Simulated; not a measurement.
A 2-atom cell of AgF started from a crystallographic database, relaxed with r2SCAN+rVV10, was run under altered settings. All numbers are computed, without spin polarisation but where a row says otherwise.

```xyz
2
Lattice="0.0000 2.4426 2.4426 2.4426 0.0000 2.4426 2.4426 2.4426 0.0000" Properties=species:S:1:pos:R:3 pbc="T T T"
Ag    0.0000    0.0000    0.0000
F     2.4426    2.4426    2.4426
```

The base run's other keys:
```yaml
kpoints:
  mp_grid: { grid: [4, 4, 4] }
hamiltonian:
  xc: hse06
scf:
  occupations: { method: fermi_dirac, width: 0.02 }
  n_extra_bands: 4
```

It takes 17 iterations with 537 plane waves at 420 eV and 8 k points, and leaves a mean stress of +5.05 GPa. The gap over this mesh is 1.302 eV. It ran on 4 threads of Arm Neoverse V2, on a shared host.

Outcomes, with energy and stress as changes against the base:
```tsv
setting	outcome	ΔF (meV/atom)	Δ mean stress (GPa)	gap on the mesh (eV)	iterations	wall time
hamiltonian.xc: lc_wpbe	converged	–	-1.3	6.747	26	3.8 s
PBE hybrid, exx coeff 1.0, unscreened	converged	–	-4.7	10.844	32	3.7 s
PBE hybrid, exx coeff 1.5, omega 0.1 1/Å	refused	–	–	–	–	0.01 s
PBE hybrid, exx coeff -0.2, omega 0.1 1/Å	refused	–	–	–	–	0.02 s
kpoints.mp_grid.grid: [2, 2, 2]	converged	+182	+4.9	1.339	22	1.6 s
scf.occupations: gaussian 0.001	converged	0.0	0.0	1.302	19	2.6 s
```
A dash marks a value that wasn't obtained or can't be compared. Stress is positive in compression. The base took 2.6 s.

- hamiltonian.xc: lc_wpbe. The mean stress moves by -1.3 GPa and the gap on the mesh by +5.444 eV (to 6.747). It's another functional on the same cell, so totals aren't comparable.
- PBE hybrid, exx coeff 1.0, unscreened. That is 100 % exact exchange, at all ranges, against HSE06's 25 % screened at 0.208 1/Å. The mean stress moves by -4.7 GPa and the gap on the mesh by +9.541 eV (to 10.844). Totals of different functionals aren't comparable.
- PBE hybrid, exx coeff 1.5, omega 0.1 1/Å. The input is refused before any iteration. Error: invalid value for `hamiltonian.xc.exx.coeff`: must be finite and in (0, 1]; got 1.5
- PBE hybrid, exx coeff -0.2, omega 0.1 1/Å. It is rejected at once. Error: invalid value for `hamiltonian.xc.exx.coeff`: must be finite and in (0, 1]; got -0.2
- kpoints.mp_grid.grid: [2, 2, 2]. The free energy moves by +182 meV an atom, the mean stress by +4.9 GPa and the gap on the mesh by +0.037 eV (to 1.339). The mesh is too coarse.

Within 1 meV an atom, 0.1 GPa and 0.005 eV of the base stay: scf.occupations: gaussian 0.001.

Spin-orbit coupling is left out.

The program warns that its thresholds are loose for a hybrid's stress.

The meshes of the hybrids are coarse, so their gaps aren't converged to the digits shown.
